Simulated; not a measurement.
The system is CrB2.

```
Cr B
1.0
     2.97000    0.00000    0.00000
    -1.48500    2.57210    0.00000
     0.00000    0.00000    3.07000
Cr B
1 2
Direct
  0.00000 0.00000 0.00000
  0.66667 0.33333 0.50000
  0.33333 0.66667 0.50000
```

Base run:

* Program: an electronic-structure code
* Functional: PBE
* Potentials or basis: built-in PAW
* Cutoff: 420 eV (not typed: the program's choice for these potentials)
* k mesh: 9 × 9 × 7
* Occupations: fermi-dirac, width 0.05 eV
* Spin: collinear spin, ferromagnetic start
* Starting moments: [2.2, 0.0, 0.0] μB
* Fixed moment: 2.2 μB

Its results: pressure 5.4 GPa; site moments Cr +2.02; B -0.02 μB.

Q: The run is repeated on the same cell with these changes: fixed moment from 2.2 μB to 3 μB; moments at the start from [2.2, 0.0, 0.0] to [3.0, 0.0, 0.0]. What comes out?

A: Pressure 19.2 GPa; site moments Cr +2.54; B +0.02 μB.

Caveats: the total moment is fixed, so each spin has its own Fermi level; a cell with one magnetic atom can't hold antiferromagnetic order, which such compounds often take; the thresholds are loose for stress.

Timing: of two timed runs behind this (PBE single point; inputs of 3 atoms), the shorter took 1.7 s of wall time and the longer 1.9 s, on 2 threads of Arm Neoverse V2. The hosts were shared, so the times are rough. The program was a development build.
